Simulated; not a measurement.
# HfTe2 (P-3m1): further runs

Runs on HfTe2. Level: PBE. Tasks: single point.

Everything below comes from runs of the program. Logs are shortened: lines on timing, memory, paths and dates and some standing lists are left out, and cuts for length are marked.

### Step 1. The crystal as given

Symmetry: P-3m1, No. 164, trigonal system. Conventional cell: a = 3.992 Å, b = 3.992 Å, c = 7.032 Å, α = 90.00°, β = 90.00°, γ = 120.00°. Around Hf (site symmetry -3m) lie 6 Te at 2.89 Å. Te (site symmetry 3m) is surrounded by 3 Hf at 2.89 Å.

The cell is a database's computed one.

### Step 2. Single point, PBE

Input file input.yaml:

```yaml
crystal:
  lattice:
    - [3.9924001523, 0.0, 0.0]
    - [-1.9962000762, 3.457519954, 0.0]
    - [0.0, 0.0, 7.03236271]
  atoms:
    - { symbol: Hf, position: [0.0, 0.0, 0.0] }
    - { symbol: Te, position: [0.6666666667, 0.3333333333, 0.75269935] }
    - { symbol: Te, position: [0.3333333333, 0.6666666667, 0.24730065] }
kpoints:
  mp_grid: { grid: [8, 8, 4] }
scf:
  occupations: { method: gaussian, width: 0.014 }
hamiltonian:
  xc: pbe
  pseudopotentials: { kind: all_electron, lapw: { basis_error: 0.002 } }
output:
  forces: true
  stress: true
  eigenvalues: true
```

Potentials or basis: all-electron LAPW, scalar-relativistic.

The run is started by

```console
> dft run input.yaml --threads 2 --pin off --max-ram 6144MiB --backend cpu --events-out ev --progress --plain --runs-dir out
```

Standard output:

```text
Warning: RAYON_NUM_THREADS=2 ignored (pool sized by the plan → 2); use --threads N
LAPW: plane waves up to 7.704 Å⁻¹, error target 2.0e-3 eV per atom; small_component_spin mean_spin; Te in spheres of 1.407 Å, 24 of its electrons in bands, Dirac shells []; Hf in spheres of 1.481 Å, 36 of its electrons in bands, Dirac shells [] (how accurate: hamiltonian.pseudopotentials.lapw.basis_error, Limitations)
Engine: dft, x86_64-unknown-linux-gnu
Pseudopotentials: kind: all_electron
Pseudopotential: Hf, LAPW, valence charge 36, lapw/all_electron/scalar/gaussian/Hf, Koelling and Harmon's equation, gaussian nucleus
Pseudopotential: Te, LAPW, valence charge 24, lapw/all_electron/scalar/gaussian/Te, Koelling and Harmon's equation, gaussian nucleus
Functional definition: PBE
  parameter kappa = 0.804
  parameter beta = 0.06672455060314922
  exchange = pbe_x(kappa = kappa, mu = beta*pi^2/3)
  correlation = pbe_c(beta = beta)
Crystal: 3 atoms, lattice volume = 97.073 Å³
Basis set: ecut = 226.1486713050726 eV, 725 PW (Γ), exchange–correlation at level 2
Bands: 51, of which v1, the nominal top of the filled ones, is band 42 counted from 1 (41 counted from 0)
Symmetry: 12 space group operations
Space group: P-3m1 (ITA 164), of the structure as read, at distance tolerance 4.6e-5 Å
k-points: 35 of 256
Non-local potential: Hf, projectors of the file, none
Non-local potential: Te, projectors of the file, none
Initial density: superposition of atomic densities (chi_scale 0.1, normalization cell, long waves kept (reshape's long-wave potential 0.21 eV rms))
Initial wavefunctions: plane waves of lowest kinetic energy (no species holds an atomic orbital)
Functional: x = pbe(κ = 0.804, μ = 0.2195149727645171), c = pbe(β = 0.06672455060314922)
iter 1 solved again at ethr=1.04e-3 eV; its pass at ethr=1.00e-1 eV (dr2=8.72e-1 eV) is discarded
SCF iter   1: F=—  HF=-780021.714735 eV  |F-HF|=—  |Δ(HF+E_count)|=         —  Δρ=2.42e-2  dr2=8.73e-1  ethr=1.04e-3  ⟨swp⟩=2.1  Hψ=11215  notcnv=0
preconditioner: auto → LDOS  [metal: Δε(μ)=0.010 eV  Ē_g=12.383 eV  σ=0.014 eV  W_gap=0.38  n_scr=34 (ndim 8)  ℏωp=20.6 eV  f_vac=0.160  D(μ)=1.34/eV (n_scr^D=2)  β→1.0]
SCF iter   2: F=—  HF=-780021.577523 eV  |F-HF|=—  |Δ(HF+E_count)|=   1.37e-1  Δρ=8.45e-3  dr2=1.48e-1  ethr=1.04e-3  ⟨swp⟩=3.1  Hψ=5829  notcnv=0
SCF iter   3: F=—  HF=-780021.542056 eV  |F-HF|=—  |Δ(HF+E_count)|=   3.55e-2  Δρ=4.49e-3  dr2=3.28e-2  ethr=1.76e-4  ⟨swp⟩=3.0  Hψ=6022  notcnv=0
SCF iter   4: F=—  HF=-780021.456617 eV  |F-HF|=—  |Δ(HF+E_count)|=   8.54e-2  Δρ=3.27e-3  dr2=1.64e-2  ethr=3.91e-5  ⟨swp⟩=2.0  Hψ=5596  notcnv=0
SCF iter   5: F=—  HF=-780021.445965 eV  |F-HF|=—  |Δ(HF+E_count)|=         —  Δρ=1.02e-3  dr2=1.88e-3  ethr=1.95e-5  ⟨swp⟩=2.0  Hψ=5600  notcnv=0
the basis was enlarged: its passes take 160.9 KiB over the memory plan, 2 of 2 planned eigensolver slots
iter 6 solved again at ethr=1.64e-7 eV; its pass at ethr=2.24e-6 eV (dr2=1.38e-4 eV) is discarded
SCF iter   6: F=—  HF=-780021.445382 eV  |F-HF|=—  |Δ(HF+E_count)|=   5.83e-4  Δρ=2.70e-4  dr2=1.38e-4  ethr=1.64e-7  ⟨swp⟩=2.0  Hψ=8921  notcnv=0
SCF iter   7: F=—  HF=-780021.445372 eV  |F-HF|=—  |Δ(HF+E_count)|=   1.01e-5  Δρ=6.91e-5  dr2=7.16e-6  ethr=1.64e-7  ⟨swp⟩=2.0  Hψ=5283  notcnv=0
SCF iter   8: F=—  HF=-780021.445374 eV  |F-HF|=—  |Δ(HF+E_count)|=   1.94e-6  Δρ=2.23e-5  dr2=8.55e-7  ethr=8.53e-9  ⟨swp⟩=3.0  Hψ=5441  notcnv=0
SCF iter   9: F=-780021.445375 eV  HF=-780021.445375 eV  |F-HF|=6.08e-8  |Δ(HF+E_count)|=   5.90e-7  Δρ=5.82e-6  dr2=2.05e-8  ethr=1.02e-9  ⟨swp⟩=3.0  Hψ=5475  notcnv=0
SCF 1 converged in 9 iterations: F = -780021.445375 eV  dr2 = 2.05e-8
SCF converged after 9 iterations
Free energy (F): -780021.445375 eV
Harris-Foulkes:  -780021.445375 eV  (|F-HF|=6.08e-8)
Internal energy: -780021.444941 eV  (E = F + TS)
E sigma→0 (E₀):  -780021.445158 eV
Entropy (-TS):   -0.000434 eV (-0.145 meV/atom)
Fermi energy:    11.712221 eV
--- Per-component energies (eV) ---
  E_band       = -4287.224446
  E_kinetic    = 846991.803245
  E_xc         = -17997.981670
  E_electrostatic = -1609015.266516  (all electrons and nuclei)
  E_smearing   = -0.000434  (= −TS)
  E_closure    = 0.000000  (closes the sum)
  E_atoms      = -780005.392605  (free atoms, spherical and without spin; not in F)
  Σ components = -780021.445375   (vs F -780021.445375, Δ=0.00e0)
  Basis errors (estimates in eV, not in F): energy 8.4e-4 per atom: plane waves 7.5e-4 (4.3e-4 summed), levels above the bands 0.0e0, relativity 4.1e-8, radial functions 9.7e-5, core shells 9.2e-7; eigenvalues (radial functions only) 1.9e-6; not estimated: angular momenta, meshes, grids; target (lapw.basis_error) 2.0e-3; muffin-tin radii Te 1.407 Å, Hf 1.481 Å
--- Forces (eV/Å), atoms counted from 1 ---
  atom   1  Hf     0.00000000     0.00000000     0.00000000
  atom   2  Te     0.00000000    -0.00000000    -0.22403224
  atom   3  Te    -0.00000000     0.00000000     0.22403224
  max |Σ_I F_I| component: 3.47e-18 eV/Å
--- Stress (GPa, compression-positive) ---
        0.286768      -0.000000      -0.000000
       -0.000000       0.286768       0.000000
       -0.000000       0.000000       1.498046
  P = ⅓ Tr σ = 0.6905 GPa (6.905 kbar)
--- Band table (eV; the first three rows and the last of 35) ---
  k-point 0: bands = ["-190.7729", "-190.7729", "-190.7655", "-190.7408", "-190.7408", "-147.3224", "-147.3224", "-97.3682", "-97.3682", "-97.3682", "-97.3682", "-97.3512", "-97.3512", "-51.2925", "-24.7206", "-24.7206", "-24.7171", "-24.7171", "-24.7001", "-24.7001", "-24.6990", "-24.6990", "-24.6904", "-24.6895", "-19.9030", "-19.8948", "-19.8948", "-1.2918", "-1.2714", "-1.2692", "-1.2575", "-1.2575", "-1.2520", "-1.2520", "-0.4067", "0.8873", "6.7199", "9.4632", "9.4632", "11.4329", "11.9627", "11.9627", "12.5240", "12.5444", "12.5444", "15.6501", "15.6501", "15.8077", "16.0436", "18.9514", "18.9514"]
  k-point 1: bands = ["-190.7729", "-190.7729", "-190.7655", "-190.7408", "-190.7408", "-147.3224", "-147.3224", "-97.3682", "-97.3682", "-97.3682", "-97.3682", "-97.3512", "-97.3512", "-51.2925", "-24.7208", "-24.7208", "-24.7169", "-24.7169", "-24.7000", "-24.7000", "-24.6991", "-24.6991", "-24.6903", "-24.6896", "-19.9030", "-19.8948", "-19.8948", "-1.2920", "-1.2718", "-1.2692", "-1.2575", "-1.2575", "-1.2520", "-1.2520", "-0.3262", "0.7436", "7.1200", "9.4801", "9.4801", "10.4197", "11.8967", "11.8967", "12.5378", "12.5378", "12.8687", "15.8043", "15.8043", "16.1169", "16.6745", "18.9654", "18.9654"]
  k-point 2: bands = ["-190.7729", "-190.7729", "-190.7655", "-190.7408", "-190.7408", "-147.3224", "-147.3224", "-97.3682", "-97.3682", "-97.3682", "-97.3682", "-97.3512", "-97.3512", "-51.2925", "-24.7210", "-24.7210", "-24.7168", "-24.7168", "-24.7000", "-24.7000", "-24.6992", "-24.6992", "-24.6900", "-24.6899", "-19.9030", "-19.8948", "-19.8948", "-1.2922", "-1.2721", "-1.2692", "-1.2575", "-1.2575", "-1.2520", "-1.2520", "-0.2218", "0.5793", "7.7203", "9.4701", "9.4976", "9.4976", "11.8328", "11.8328", "12.5308", "12.5308", "12.9944", "15.9692", "15.9692", "16.2503", "17.7163", "18.9375", "18.9375"]
  k-point 34: bands = ["-190.7729", "-190.7729", "-190.7655", "-190.7408", "-190.7408", "-147.3224", "-147.3224", "-97.3682", "-97.3682", "-97.3682", "-97.3682", "-97.3512", "-97.3512", "-51.2910", "-24.7203", "-24.7169", "-24.7158", "-24.7150", "-24.7008", "-24.7007", "-24.6996", "-24.6990", "-24.6873", "-24.6872", "-19.9496", "-19.9306", "-19.8806", "-1.2824", "-1.2788", "-1.2621", "-1.2597", "-1.2586", "-1.2553", "-1.2517", "1.1036", "1.2078", "7.2106", "7.8711", "8.2994", "8.9890", "9.5615", "9.7973", "12.8447", "13.6067", "13.7289", "15.3853", "16.2843", "17.0974", "17.2314", "18.2387", "18.6594"]
```

It took 41 s on 2 threads of AMD EPYC (Zen 3), shared host; peak memory 0.49 GiB.

What came out:

| Quantity | Value |
| --- | --- |
| Free energy | -780021.4454 eV |
| Pressure | 0.7 GPa |
| Largest force | 0.224 eV/Å |
| Band gap on the k mesh | none (metal or under the smearing width) |

Forces on the atoms (eV/Å):
```
Hf   0.000  0.000  0.000
Te   0.000  0.000 -0.224
Te   0.000  0.000  0.224
```

Stress tensor (GPa, compression positive):
```
0.29 0.00 0.00
0.00 0.29 0.00
0.00 0.00 1.50
```

Caveat: this functional lacks dispersion, which binds the layers, so the pressure and a relaxed spacing across them are unreliable.

### Step 3. Single point, PBE

Edit input.yaml of step 2 so:

```diff
@@ -12,3 +12,3 @@
 scf:
-  occupations: { method: gaussian, width: 0.014 }
+  occupations: { method: gaussian, width: 0.022 }
 hamiltonian:
```

Potentials or basis: all-electron LAPW, scalar-relativistic.

The run is started by

```console
> dft run input.yaml --threads 2 --pin off --max-ram 6144MiB --backend cpu --events-out ev --progress --plain --runs-dir out
```

Standard output:

```text
Warning: RAYON_NUM_THREADS=2 ignored (pool sized by the plan → 2); use --threads N
LAPW: plane waves up to 7.704 Å⁻¹, error target 2.0e-3 eV per atom; small_component_spin mean_spin; Te in spheres of 1.407 Å, 24 of its electrons in bands, Dirac shells []; Hf in spheres of 1.481 Å, 36 of its electrons in bands, Dirac shells [] (how accurate: hamiltonian.pseudopotentials.lapw.basis_error, Limitations)
[... 3 set-up lines as earlier in the session ...]
[... 53 lines left out ...]
--- Stress (GPa, compression-positive) ---
        0.288376      -0.000000      -0.000000
        0.000000       0.288376       0.000000
       -0.000000       0.000000       1.498997
  P = ⅓ Tr σ = 0.6919 GPa (6.919 kbar)
--- Band table (eV; the first three rows and the last of 35) ---
  k-point 0: bands = ["-190.7726", "-190.7726", "-190.7658", "-190.7412", "-190.7412", "-147.3223", "-147.3223", "-97.3681", "-97.3681", "-97.3681", "-97.3681", "-97.3511", "-97.3511", "-51.2926", "-24.7205", "-24.7205", "-24.7170", "-24.7170", "-24.7000", "-24.7000", "-24.6989", "-24.6989", "-24.6903", "-24.6894", "-19.9034", "-19.8947", "-19.8947", "-1.2914", "-1.2717", "-1.2689", "-1.2577", "-1.2577", "-1.2523", "-1.2523", "-0.4067", "0.8873", "6.7199", "9.4632", "9.4632", "11.4329", "11.9627", "11.9627", "12.5239", "12.5443", "12.5443", "15.6501", "15.6501", "15.8077", "16.0436", "18.9514", "18.9514"]
  k-point 1: bands = ["-190.7726", "-190.7726", "-190.7658", "-190.7412", "-190.7412", "-147.3223", "-147.3223", "-97.3681", "-97.3681", "-97.3681", "-97.3681", "-97.3511", "-97.3511", "-51.2926", "-24.7207", "-24.7207", "-24.7169", "-24.7169", "-24.6999", "-24.6999", "-24.6990", "-24.6990", "-24.6902", "-24.6895", "-19.9034", "-19.8947", "-19.8947", "-1.2916", "-1.2721", "-1.2689", "-1.2577", "-1.2577", "-1.2523", "-1.2523", "-0.3262", "0.7436", "7.1200", "9.4801", "9.4801", "10.4198", "11.8967", "11.8967", "12.5377", "12.5377", "12.8687", "15.8042", "15.8042", "16.1169", "16.6745", "18.9654", "18.9654"]
  k-point 2: bands = ["-190.7726", "-190.7726", "-190.7658", "-190.7412", "-190.7412", "-147.3223", "-147.3223", "-97.3681", "-97.3681", "-97.3681", "-97.3681", "-97.3511", "-97.3511", "-51.2926", "-24.7209", "-24.7209", "-24.7167", "-24.7167", "-24.6999", "-24.6999", "-24.6991", "-24.6991", "-24.6899", "-24.6898", "-19.9034", "-19.8947", "-19.8947", "-1.2918", "-1.2724", "-1.2689", "-1.2577", "-1.2577", "-1.2523", "-1.2523", "-0.2218", "0.5793", "7.7203", "9.4701", "9.4976", "9.4976", "11.8328", "11.8328", "12.5308", "12.5308", "12.9944", "15.9692", "15.9692", "16.2503", "17.7162", "18.9374", "18.9374"]
  k-point 34: bands = ["-190.7726", "-190.7726", "-190.7658", "-190.7412", "-190.7412", "-147.3223", "-147.3223", "-97.3681", "-97.3681", "-97.3681", "-97.3681", "-97.3511", "-97.3511", "-51.2911", "-24.7203", "-24.7169", "-24.7157", "-24.7149", "-24.7007", "-24.7006", "-24.6995", "-24.6990", "-24.6872", "-24.6871", "-19.9495", "-19.9306", "-19.8810", "-1.2821", "-1.2785", "-1.2623", "-1.2600", "-1.2588", "-1.2555", "-1.2520", "1.1036", "1.2078", "7.2106", "7.8711", "8.2994", "8.9890", "9.5615", "9.7974", "12.8447", "13.6068", "13.7290", "15.3852", "16.2842", "17.0974", "17.2313", "18.2387", "18.6593"]
```

Wall time 46 s (2 threads of AMD EPYC (Zen 3), shared host); peak memory 0.49 GiB.

What came out:

- Free energy: -780021.4457 eV
- Pressure: 0.7 GPa
- Largest force: 0.224 eV/Å
- Band gap on the k mesh: none (metal or under the smearing width)

Forces on the atoms (eV/Å):
```
Hf   0.000  0.000  0.000
Te   0.000  0.000 -0.224
Te   0.000  0.000  0.224
```

Levels at points of the mesh, in eV from the Fermi level:
```tsv
k point	band 40	band 41	band 42	band 43	band 44	band 45
(0.00, 0.00, 0.00)	-0.28	0.25	0.25	0.81	0.84	0.84
(0.00, 0.00, -0.50)	-2.21	0.12	0.12	0.82	0.82	1.29
(0.00, -0.50, 0.00)	-2.38	-2.26	-1.33	0.07	2.29	2.30
(0.00, -0.50, -0.50)	-2.38	-1.39	-1.10	-0.12	2.29	2.31
```

Caveat: this functional lacks dispersion, which binds the layers, so the pressure and a relaxed spacing across them are unreliable. Spin-orbit coupling is left out, which matters for the levels of Hf, Te.

### Step 4. Single point, PBE

Edit input.yaml of step 3 so:

```diff
@@ -12,3 +12,3 @@
 scf:
-  occupations: { method: gaussian, width: 0.022 }
+  occupations: { method: gaussian, width: 0.015 }
 hamiltonian:
```

The run is started by

```console
> dft run input.yaml --threads 2 --pin off --max-ram 6144MiB --backend cpu --events-out ev --progress --plain --runs-dir out
```

It took 53 s on 2 threads of AMD EPYC (Zen 3), shared host; peak memory 0.48 GiB.

The run converged. Its results:

| Item | Value |
| --- | --- |
| Free energy | -780021.4454 eV |
| Pressure | 0.7 GPa |
| Largest force | 0.224 eV/Å |
| Band gap on the k mesh | none (metal or under the smearing width) |

Forces in eV/Å, atoms in the order of the input:
```
Hf   0.000  0.000  0.000
Te   0.000  0.000 -0.224
Te   0.000  0.000  0.224
```

Stress tensor (GPa, compression positive):
```
0.29 0.00 0.00
0.00 0.29 0.00
0.00 0.00 1.50
```

Levels at points of the mesh, in eV from the Fermi level:
```tsv
k point	band 40	band 41	band 42	band 43	band 44	band 45
(0.00, 0.00, 0.00)	-0.28	0.25	0.25	0.81	0.83	0.83
(0.00, 0.00, -0.50)	-2.21	0.12	0.12	0.82	0.82	1.28
(0.00, -0.50, 0.00)	-2.38	-2.26	-1.33	0.07	2.29	2.29
(0.00, -0.50, -0.50)	-2.39	-1.40	-1.10	-0.12	2.28	2.31
```

Caveat: this functional lacks dispersion, which binds the layers, so the pressure and a relaxed spacing across them are unreliable. Spin-orbit coupling is left out, which matters for the levels of Hf, Te.

### Step 5. Summary

```csv
smearing,gap on the mesh (eV),pressure (GPa),largest force (eV/Å)
gaussian 0.014 eV,none,0.7,0.22
gaussian 0.022 eV,none,0.7,0.22
gaussian 0.015 eV,none,0.7,0.22
```

Alike in all rows: task single point; level PBE; potentials or basis all-electron LAPW, scalar-relativistic; no spin polarisation; cell as given; k mesh 8 × 8 × 4; cutoff (eV) 226; basis error allowed 0.002 eV/atom.

Every run on the cell as given and a fine mesh finds a metal.

Caveats: this functional lacks dispersion, which binds the layers, so the pressure and a relaxed spacing across them are unreliable.

Compare energies only between runs with the same functional and basis.
